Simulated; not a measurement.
# Al2Os: squeezing one contact

How do energy and force answer when the Al1–Os3 bond of Al2Os is squeezed or stretched? The runs shown use LAPW. Companion runs by PAW are cited. Its runs: the reference run (LAPW); shortest bond scaled by 1.1 (LAPW); shortest bond scaled by 0.76 (LAPW); shortest bond scaled by 0.7 (LAPW).

Computed with an electronic-structure code (DFT, LDA, all-electron LAPW, scalar-relativistic, unless a step's input says otherwise).

5 further runs of the same task are left out: 5 that didn't finish.

## 1. The structure to begin with

The structure is tetragonal, space group I4/mmm (No. 139). The conventional cell has a = 3.155 Å, b = 3.155 Å, c = 8.303 Å, α = 90.00°, β = 90.00°, γ = 90.00°. Around Al (site symmetry 4mm) lie 5 Os at 2.60 to 2.81 Å and 5 Al at 2.67 to 2.68 Å. Around Os (site symmetry 4/mmm) lie 10 Al at 2.60 to 2.81 Å.

Coordinates:

```cif
data_structure
_symmetry_space_group_name_H-M 'P 1'
_symmetry_Int_Tables_number 1
_cell_length_a 4.7129
_cell_length_b 4.7129
_cell_length_c 4.7129
_cell_angle_alpha 140.884
_cell_angle_beta 140.884
_cell_angle_gamma 56.513
_cell_volume 41.33
loop_
_atom_site_label
_atom_site_type_symbol
_atom_site_fract_x
_atom_site_fract_y
_atom_site_fract_z
_atom_site_occupancy
Al1 Al 0.33867 0.33867 0.00000 1
Al2 Al 0.66133 0.66133 0.00000 1
Os1 Os 0.00000 0.00000 0.00000 1
```

Atoms are numbered in the order of the input: Al1, Al2, Os3.

## 2. The bond as given, LAPW

input.yaml reads:

```yaml
crystal:
  lattice:
    - [-1.5776634096, 1.5776634096, 4.1512701384]
    - [1.5776634096, -1.5776634096, 4.1512701384]
    - [1.5776634096, 1.5776634096, -4.1512701384]
  atoms:
    - { symbol: Al, position: [0.33866814, 0.33866814, 0.0] }
    - { symbol: Al, position: [0.66133186, 0.66133186, 0.0] }
    - { symbol: Os, position: [0.0, 0.0, 0.0] }
kpoints:
  mp_grid: { grid: [10, 10, 10] }
scf:
  occupations: { method: fermi_dirac, width: 0.03 }
hamiltonian:
  xc: lda
  pseudopotentials: { kind: all_electron, lapw: { basis_error: 0.001 } }
output:
  forces: true
  stress: true
  eigenvalues: true
  populations: true
```

On the command line:

```bash
dft run input.yaml --threads 1 --pin off --max-ram 3072MiB --backend cpu --events-out ev --progress --plain --runs-dir out
```

What it wrote, cut to the lines that bear on the results:

```text
Al: projections on atomic orbitals take those of the free atom 1s2 2s2 2p6 3s2 3p1, of charge +0.00 (hamiltonian.pseudopotentials.projection_atoms)
Os: projections on atomic orbitals take those of the free atom 1s2 2s2 2p6 3s2 3p6 3d10 4s2 4p6 4d10 4f14 5s2 5p6 5d6 6s2, of charge +0.00 (hamiltonian.pseudopotentials.projection_atoms)
LAPW: plane waves up to 8.023 Å⁻¹, error target 1.0e-3 eV per atom; small_component_spin mean_spin; Al in spheres of 1.163 Å, 11 of its electrons in bands, Dirac shells []; Os in spheres of 1.440 Å, 40 of its electrons in bands, Dirac shells []
[...]
Pseudopotentials: kind: all_electron
Pseudopotential: Al, LAPW, valence charge 11, Koelling and Harmon's equation, gaussian nucleus
Pseudopotential: Os, LAPW, valence charge 40, Koelling and Harmon's equation, gaussian nucleus
Functional definition: SPW92
[...]
Crystal: 3 atoms, lattice volume = 41.330 Å³
Basis set: ecut = 245.2143493185859 eV, 339 PW (Γ), FFT grids on a1+a3, a2+a3, a3, exchange–correlation at level 2
Bands: 38, of which v1, the nominal top of the filled ones, is band 31 counted from 1 (30 counted from 0)
Symmetry: 16 space group operations
Space group: I4/mmm (ITA 139), of the structure as read, at distance tolerance 3.5e-5 Å
k-points: 102 of 1000
[...]
SCF iter   1: F=—  HF=-482327.910520 eV  |F-HF|=—  |Δ(HF+E_count)|=         —  Δρ=2.95e-2  dr2=4.61e-1  ethr=7.43e-4  ⟨swp⟩=2.3  Hψ=24858  notcnv=0
[...]
the basis was enlarged: its passes take 504.1 KiB over the memory plan, 1 of 1 planned eigensolver slots
[...]
SCF iter   8: F=-482327.623992 eV  HF=-482327.623992 eV  |F-HF|=2.50e-9  |Δ(HF+E_count)|=   1.01e-8  Δρ=2.94e-6  dr2=2.79e-9  ethr=2.39e-10  ⟨swp⟩=2.1  Hψ=10827  notcnv=0
[...]
SCF converged after 8 iterations
Free energy (F): -482327.623992 eV
[...]
E sigma→0 (E₀):  -482327.623979 eV
Entropy (-TS):   -0.000025 eV (-0.008 meV/atom)
Fermi energy:    18.619904 eV
[...]
--- Forces (eV/Å), atoms counted from 1 ---
  atom   1  Al     0.00000000    -0.00000000     0.06422318
  atom   2  Al     0.00000000    -0.00000000    -0.06422318
  atom   3  Os    -0.00000000     0.00000000    -0.00000000
[...]
--- Stress (GPa, compression-positive) ---
       -4.218169       0.000000       0.000000
        0.000000      -4.218169      -0.000000
        0.000000      -0.000000      -4.905241
  P = ⅓ Tr σ = -4.4472 GPa (-44.472 kbar)
--- Band table (eV; the first three rows and the last of 102) ---
[...]
--- Löwdin populations: 3 sites ---
  site symbol       q [e]
     0     Al     13.0539
     1     Al     13.0539
     2     Os     75.7359
  spilling = 0.001531 (of n_electrons = 102.000000)
```

It took 31 s on 1 thread of Intel Xeon Platinum 8375C at 2.90GHz (Ice Lake), shared host; peak memory 0.59 GiB.

Result: pressure -4.45 GPa; gap on the k mesh 0.29 eV; largest force 0.064 eV/Å.

## 3. Shortest bond scaled by 1.1, LAPW

input.yaml: that of step 2 with these lines changed.

```diff
@@ -6,5 +6,5 @@
   atoms:
-    - { symbol: Al, position: [0.33866814, 0.33866814, 0.0] }
+    - { symbol: Al, position: [0.355601547, 0.355601547, 0.05] }
     - { symbol: Al, position: [0.66133186, 0.66133186, 0.0] }
-    - { symbol: Os, position: [0.0, 0.0, 0.0] }
+    - { symbol: Os, position: [-0.016933407, -0.016933407, -0.05] }
 kpoints:
```

On the command line:

```bash
dft run input.yaml --threads 1 --pin off --max-ram 3072MiB --backend cpu --events-out ev --progress --plain --runs-dir out
```

What it wrote, cut to the lines that bear on the results:

```text
Al: projections on atomic orbitals take those of the free atom 1s2 2s2 2p6 3s2 3p1, of charge +0.00 (hamiltonian.pseudopotentials.projection_atoms)
Os: projections on atomic orbitals take those of the free atom 1s2 2s2 2p6 3s2 3p6 3d10 4s2 4p6 4d10 4f14 5s2 5p6 5d6 6s2, of charge +0.00 (hamiltonian.pseudopotentials.projection_atoms)
LAPW: plane waves up to 8.573 Å⁻¹, error target 1.0e-3 eV per atom; small_component_spin mean_spin; Al in spheres of 1.107 Å, 11 of its electrons in bands, Dirac shells []; Os in spheres of 1.365 Å, 40 of its electrons in bands, Dirac shells []
[...]
[... 4 set-up lines as earlier in the session ...]
[...]
Crystal: 3 atoms, lattice volume = 41.330 Å³
[...]
SCF iter   8: F=-482327.410405 eV  HF=-482327.410405 eV  |F-HF|=5.65e-8  |Δ(HF+E_count)|=   1.86e-7  Δρ=1.33e-5  dr2=6.74e-8  ethr=1.50e-9  ⟨swp⟩=2.0  Hψ=29894  notcnv=0
[...]
SCF converged after 8 iterations
Free energy (F): -482327.410405 eV
[...]
E sigma→0 (E₀):  -482327.410400 eV
Entropy (-TS):   -0.000009 eV (-0.003 meV/atom)
Fermi energy:    18.529139 eV
[...]
--- Forces (eV/Å), atoms counted from 1 ---
  atom   1  Al    -0.85492183    -0.85492183     0.99374851
  atom   2  Al    -0.13360498    -0.13360498    -0.25489734
  atom   3  Os     0.98848932     0.98848932    -0.73876221
[...]
--- Stress (GPa, compression-positive) ---
       -1.257722       2.153390      -1.524172
        2.153390      -1.257722      -1.524172
       -1.524172      -1.524172      -4.823218
  P = ⅓ Tr σ = -2.4462 GPa (-24.462 kbar)
--- Band table (eV; the first three rows and the last of 282) ---
[...]
--- Löwdin populations: 3 sites ---
  site symbol       q [e]
     0     Al     13.0411
     1     Al     13.0626
     2     Os     75.7404
  spilling = 0.001529 (of n_electrons = 102.000000)
```

Run time: 1.9 min. Hardware: 1 thread of Intel Xeon Platinum 8375C at 2.90GHz (Ice Lake), shared host; peak memory 0.98 GiB.

In short: pressure -2.45 GPa; gap on the k mesh 0.34 eV; largest force 1.581 eV/Å.

## 4. Shortest bond scaled by 0.76, LAPW

input.yaml: that of step 3 with these lines changed.

```diff
@@ -6,5 +6,5 @@
   atoms:
-    - { symbol: Al, position: [0.355601547, 0.355601547, 0.05] }
+    - { symbol: Al, position: [0.2980279632, 0.2980279632, -0.12] }
     - { symbol: Al, position: [0.66133186, 0.66133186, 0.0] }
-    - { symbol: Os, position: [-0.016933407, -0.016933407, -0.05] }
+    - { symbol: Os, position: [0.0406401768, 0.0406401768, 0.12] }
 kpoints:
```

On the command line:

```bash
dft run input.yaml --threads 1 --pin off --max-ram 3072MiB --backend cpu --events-out ev --progress --plain --runs-dir out
```

What it wrote, cut to the lines that bear on the results:

```text
Al: projections on atomic orbitals take those of the free atom 1s2 2s2 2p6 3s2 3p1, of charge +0.00 (hamiltonian.pseudopotentials.projection_atoms)
Os: projections on atomic orbitals take those of the free atom 1s2 2s2 2p6 3s2 3p6 3d10 4s2 4p6 4d10 4f14 5s2 5p6 5d6 6s2, of charge +0.00 (hamiltonian.pseudopotentials.projection_atoms)
LAPW: plane waves up to 11.389 Å⁻¹, error target 1.0e-3 eV per atom; small_component_spin mean_spin; Al in spheres of 0.881 Å, 11 of its electrons in bands, Dirac shells []; Os in spheres of 1.097 Å, 48 of its electrons in bands, Dirac shells []
[...]
[... 2 set-up lines as earlier in the session ...]
Pseudopotential: Os, LAPW, valence charge 48, Koelling and Harmon's equation, gaussian nucleus
[... 1 set-up line as earlier in the session ...]
[...]
Crystal: 3 atoms, lattice volume = 41.330 Å³
[...]
SCF iter  10: F=-482325.109036 eV  HF=-482325.109036 eV  |F-HF|=1.18e-7  |Δ(HF+E_count)|=   4.73e-7  Δρ=1.13e-5  dr2=8.11e-8  ethr=1.88e-9  ⟨swp⟩=2.3  Hψ=33697  notcnv=0
[...]
SCF converged after 10 iterations
Free energy (F): -482325.109036 eV
[...]
E sigma→0 (E₀):  -482325.108653 eV
Entropy (-TS):   -0.000766 eV (-0.255 meV/atom)
Fermi energy:    18.650729 eV
[...]
--- Forces (eV/Å), atoms counted from 1 ---
  atom   1  Al     6.79257775     6.79257775    -6.58923374
  atom   2  Al     0.12024380     0.12024380     0.45387894
  atom   3  Os    -6.91279546    -6.91279546     6.13540515
[...]
--- Stress (GPa, compression-positive) ---
       21.647876      25.470089     -18.355191
       25.470089      21.647876     -18.355191
      -18.355191     -18.355191      26.870072
  P = ⅓ Tr σ = 23.3886 GPa (233.886 kbar)
--- Band table (eV; the first three rows and the last of 282) ---
[...]
--- Löwdin populations: 3 sites ---
  site symbol       q [e]
     0     Al     12.9736
     1     Al     12.9844
     2     Os     75.8678
  spilling = 0.001707 (of n_electrons = 102.000000)
```

Wall time 6 min (1 thread of Intel Xeon Platinum 8375C at 2.90GHz (Ice Lake), shared host); peak memory 1.5 GiB.

Result: pressure 23.39 GPa; no gap; largest force 11.649 eV/Å.

## 5. Shortest bond scaled by 0.7, LAPW

input.yaml: that of step 4 with these lines changed.

```diff
@@ -6,5 +6,5 @@
   atoms:
-    - { symbol: Al, position: [0.2980279632, 0.2980279632, -0.12] }
+    - { symbol: Al, position: [0.287867919, 0.287867919, -0.15] }
     - { symbol: Al, position: [0.66133186, 0.66133186, 0.0] }
-    - { symbol: Os, position: [0.0406401768, 0.0406401768, 0.12] }
+    - { symbol: Os, position: [0.050800221, 0.050800221, 0.15] }
 kpoints:
```

On the command line:

```bash
dft run input.yaml --threads 1 --pin off --max-ram 3072MiB --backend cpu --events-out ev --progress --plain --runs-dir out
```

What it wrote, cut to the lines that bear on the results:

```text
Al: projections on atomic orbitals take those of the free atom 1s2 2s2 2p6 3s2 3p1, of charge +0.00 (hamiltonian.pseudopotentials.projection_atoms)
Os: projections on atomic orbitals take those of the free atom 1s2 2s2 2p6 3s2 3p6 3d10 4s2 4p6 4d10 4f14 5s2 5p6 5d6 6s2, of charge +0.00 (hamiltonian.pseudopotentials.projection_atoms)
LAPW: plane waves up to 12.606 Å⁻¹, error target 1.0e-3 eV per atom; small_component_spin mean_spin; Al in spheres of 0.807 Å, 11 of its electrons in bands, Dirac shells []; Os in spheres of 1.015 Å, 48 of its electrons in bands, Dirac shells []
[...]
[... 4 set-up lines as earlier in the session ...]
[...]
Crystal: 3 atoms, lattice volume = 41.330 Å³
[...]
SCF iter  11: F=-482322.674337 eV  HF=-482322.674337 eV  |F-HF|=2.71e-8  |Δ(HF+E_count)|=   5.75e-8  Δρ=5.72e-6  dr2=2.48e-8  ethr=1.75e-10  ⟨swp⟩=3.0  Hψ=33815  notcnv=0
[...]
SCF converged after 11 iterations
Free energy (F): -482322.674337 eV
[...]
E sigma→0 (E₀):  -482322.673430 eV
Entropy (-TS):   -0.001815 eV (-0.605 meV/atom)
Fermi energy:    18.529270 eV
[...]
--- Forces (eV/Å), atoms counted from 1 ---
  atom   1  Al    12.06741229    12.06741229   -11.16153694
  atom   2  Al     0.15043132     0.15043132     0.49722578
  atom   3  Os   -12.21782497   -12.21782497    10.66430963
[...]
--- Stress (GPa, compression-positive) ---
       42.343222      46.169120     -34.320339
       46.169120      42.343222     -34.320339
      -34.320339     -34.320339      45.380047
  P = ⅓ Tr σ = 43.3555 GPa (433.555 kbar)
--- Band table (eV; the first three rows and the last of 282) ---
[...]
--- Löwdin populations: 3 sites ---
  site symbol       q [e]
     0     Al     12.9110
     1     Al     12.9543
     2     Os     75.9527
  spilling = 0.001785 (of n_electrons = 102.000000)
```

It took 8.4 min on 1 thread of Intel Xeon Platinum 8375C at 2.90GHz (Ice Lake), shared host; peak memory 1.9 GiB.

In short: pressure 43.36 GPa; no gap; largest force 20.392 eV/Å.

## 6. Side by side

Rows by PAW come from runs of the same series that aren't printed here.

Force along the bond: half the difference of the two atoms' forces, positive where it pushes them apart.

```
                         method  length (Å)  F from the given length (eV/cell)  force along the bond (eV/Å)  pressure (GPa)  gap on the k mesh (eV)  largest force (eV/Å)
                           LAPW       1.822                              4.950                       20.340           43.36                    none                20.392
                           LAPW       1.978                              2.515                       11.584           23.39                    none                11.649
                           LAPW       2.602                              0.000                       -0.017           -4.45                    0.29                 0.064
                           LAPW       2.863                              0.214                       -1.563           -2.45                    0.34                 1.581
                            PAW       1.509                             16.473                       61.469          120.52                    none                61.600
                            PAW       1.822                              4.955                       20.348           43.55                    none                20.403
                            PAW       1.978                              2.518                       11.600           23.56                    none                11.668
                            PAW       2.602                              0.000                       -0.017           -4.38                    0.29                 0.064
                            PAW       2.863                              0.214                       -1.567           -2.37                    0.34                 1.584
PAW (partial_waves polarizable)       1.509                                  –                       61.460          120.50                    none                61.592
```

## 7. Results

```
                                               quantity       value
force along the bond, positive apart, at 1.822 Å (LAPW)  20.34 eV/Å
 force along the bond, positive apart, at 1.822 Å (PAW)  20.35 eV/Å
                   length at zero force (straight line)      2.60 Å
```

At 1.82 Å the force along the bond is 20.34 eV/Å by LAPW, and the energy stands 4.95 eV over the given length. A straight line between 1.98 and 2.60 Å puts zero force near 2.60 Å, a rough figure over so wide a step. PAW's force differs from LAPW's by at most 17 meV/Å, at 1.98 Å. Spin-orbit coupling is left out, though the cell holds Os; in elements this heavy it can shift bands and gaps by tenths of an eV.
